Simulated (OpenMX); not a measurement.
The system is Te2W.

```xyz
12
Lattice="3.4960 0.0000 0.0000 0.0000 6.2820 0.0000 0.0000 0.0000 14.0700" Properties=species:S:1:pos:R:3 pbc="T T T"
W     0.0000    5.6569    7.0350
W     1.7480    0.6251    0.0000
W     1.7480    3.4011    7.2446
W     0.0000    2.8809    0.2096
Te    1.7480    5.0269    5.0652
Te    0.0000    1.2551   12.1002
Te    0.0000    5.3504    1.5575
Te    1.7480    0.9316    8.5925
Te    1.7480    2.2358    2.1823
Te    0.0000    4.0462    9.2173
Te    0.0000    1.8475    5.6772
Te    1.7480    4.4345   12.7122
```

* Program: OpenMX 3.8.5
* Task: single point
* Functional: PBE
* Potentials or basis: OpenMX 2013 PBE set, W7.0-s3p2d2f1, Te7.0-s3p2d2f1, grid cutoff 500 Ry
* k mesh: 9 × 5 × 3
* Occupations: fermi-dirac, width 0.05 eV
* Spin: no spin polarisation

On this cell: pressure 4.6 GPa; largest force 0.715 eV/Å; band gap on the k mesh none (metal or under the smearing width).

The same run follows on a disturbed copy (atoms moved at random, drawn with an rms of 0.05 Å):

```xyz
12
Lattice="3.4960 0.0000 0.0000 0.0000 6.2820 0.0000 0.0000 0.0000 14.0700" Properties=species:S:1:pos:R:3 pbc="T T T"
W     0.0048    5.6486    7.0460
W     1.7235    0.6179    0.0573
W     1.7313    3.4408    7.2219
W    -0.0216    2.8789    0.2139
Te    1.7859    4.9964    5.0681
Te   -0.0090    1.2705   12.1175
Te    0.0160    5.3550    1.5607
Te    1.7151    0.9879    8.5677
Te    1.7182    2.2035    2.1709
Te    0.0026    4.0933    9.1746
Te    0.0182    1.8830    5.6888
Te    1.7613    4.4413   12.6970
```

**Question.** What changes?

**Answer.** The energy (extrapolated to zero smearing) moves by +17.4 meV/atom; pressure 5.6 GPa; largest force 1.565 eV/Å; band gap on the k mesh none (metal or under the smearing width).

Forces in eV/Å, atoms in the order of the input:
```
W    0.071  0.933 -0.965
W    0.253 -0.008 -1.459
W    0.248 -0.428  0.468
W    0.078  0.040  0.081
Te  -0.253  0.599 -1.048
Te  -0.056 -0.299 -0.439
Te  -0.224 -0.258  0.563
Te   0.206 -0.311  0.454
Te   0.122  0.543  1.283
Te  -0.153 -0.426  1.498
Te  -0.152 -0.348 -0.414
Te  -0.149 -0.022 -0.036
```

Caveats: the basis of atomic orbitals isn't converged, which shifts pressures, moduli and gaps; this functional lacks dispersion, which binds the layers, so the pressure and a relaxed spacing across them are unreliable (some runs).

Two timed runs behind this (PBE single point; inputs of 12 atoms) needed 22 min of wall time each, on one thread of Arm Neoverse V2. Launch command: `openmx Te2W.dat -nt 1 > Te2W.std`. The hosts were shared with other jobs, which can slow a run.
